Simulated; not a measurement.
## Charge transition levels of the Rb on the Li site in LiBr, term by term

Computed with DFT PBE, scalar-relativistic, plane waves, PAW. (420 eV cutoff, 2×2×2 k-mesh, shifted by half a step, Gaussian smearing of 0.01 eV, collinear spin in charge +1, -1 alone)

Host crystal, relaxed:

```cif
data_structure
_symmetry_space_group_name_H-M 'P 1'
_symmetry_Int_Tables_number 1
_cell_length_a 3.8954
_cell_length_b 3.8954
_cell_length_c 3.8954
_cell_angle_alpha 60.000
_cell_angle_beta 60.000
_cell_angle_gamma 60.000
_cell_volume 41.80
loop_
_atom_site_label
_atom_site_type_symbol
_atom_site_fract_x
_atom_site_fract_y
_atom_site_fract_z
_atom_site_occupancy
Li1 Li 0.00000 0.00000 0.00000 1
Br1 Br 0.50000 0.50000 0.50000 1
```

The Rb on the Li site was set at (0.000, 0.000, 0.000) of the host cell, in a supercell of 32 sites (669 Å³), relaxed at fixed cell in each charge q. The host's Kohn–Sham gap is 4.91 eV and its static dielectric constant 17.6 (mean). For each charge: the supercell's free energy over the neutral one with q electrons exchanged at the valence band top, F(q) − F(0) + qE_v; the image-charge term; and the term that aligns the potential far from the defect with the host's.

| q | F(q) − F(0) + qE_v (eV) | image charge (eV) | alignment (eV) |
| --- | --- | --- | --- |
| +1 | -0.302 | 0.135 | 0.402 |
| 0 | 0.000 | 0.000 | 0.000 |
| -1 | 6.037 | 0.135 | -0.514 |

**Question.** Add the terms and find the levels between neighbouring charges, ε(q/q′) = [A(q′) − A(q)]/(q − q′), with and without the two corrections.

**Answer.** A(q): 0.236 eV for +1, 0.000 eV for 0, 5.659 eV for -1.
```
 level corrected (eV over E_v) uncorrected (eV)
(+1/0)                    -0.24              0.30
(0/-1)                     5.66              6.04
```

As a check, a point charge in a simple cubic cell of this volume has q²αe²/(2εL) = 0.133 q² eV (e² = 14.40 eV Å, α = 2.837, L = 8.74 Å); the shape of the real cell can change it somewhat. The term grows as q², so it pushes donor levels down and acceptor levels up. The program doubts the alignment for q = -1, so levels beside it are uncertain by about that term.

**Question.** Which of these charges is lowest with the Fermi level at the valence band top, at mid-gap and at the conduction band bottom?

**Answer.** The line A(q) + qE_F that lies lowest gives the charge: 0 at E_F = 0.00 eV, 0 at E_F = 2.46 eV, 0 at E_F = 4.91 eV. (+1/0) and (0/-1) fall outside this Kohn–Sham gap, so the change of charge isn't reached within it; the real gap is usually wider and may hold a localised level, while a level that comes from a carrier in the host's bands only marks the band edge and moves with it. In charge +1, -1 the cell has partly filled levels, from a carrier spread over the host's bands, a defect level that the small cell broadens into a band, or a degenerate defect level that the symmetric start can't split, so the levels beside it are doubtful. In charge +1 the extra carrier may sit in the host's bands, sampled away from their edge; a term of -0.24 eV would put the level beside it at that edge (it also undoes corrections that don't apply to a spread carrier) and isn't included above. In charge -1 the extra carrier may sit in the host's bands, sampled away from their edge; a term of -0.74 eV would put the level beside it at that edge (it also undoes corrections that don't apply to a spread carrier) and isn't included above. Charges beyond those computed could lie lower near the band edges.

**Question.** The neutral defect forms at 1.00 eV with atoms taken from and returned to the elements. What are the formation energies at those three Fermi levels, and what share of sites would hold the defect at 1200 K with E_F at mid-gap, if the host still stood at that temperature?

**Answer.** E_f = E_f(0) + A(q) + qE_F = 1.00, 1.00, 1.00 eV. In the dilute limit the share is exp(−E_f/k_BT) = exp(−0.997/0.1034) = 6.5×10⁻⁵, leaving out degeneracy and vibrational entropy. Both elements stand at their elemental potentials, a limit that the host or competing compounds often put out of reach. The small cell and the narrow Kohn–Sham gap leave errors of tenths of an eV or more, which change the share by orders of magnitude.

Timing: 7 of the runs behind this took 3.3 to 37 s of wall time each (median 11 s), on 1 to 4 threads of Arm Neoverse V1 or Arm Neoverse V2 (where recorded). For example: PBE single point, 4.2 s on 4 threads; PBE relaxation (3 runs), 23 to 37 s each on 4 threads. Launch command of the longest: `dft run input.yaml --threads 4 --pin off --max-ram 6144MiB --backend cpu --events-out ev --progress --plain --runs-dir out`. The times give a sense of scale, and aren't a controlled comparison. Some machines were shared, so the times are rough. The program was a development build.
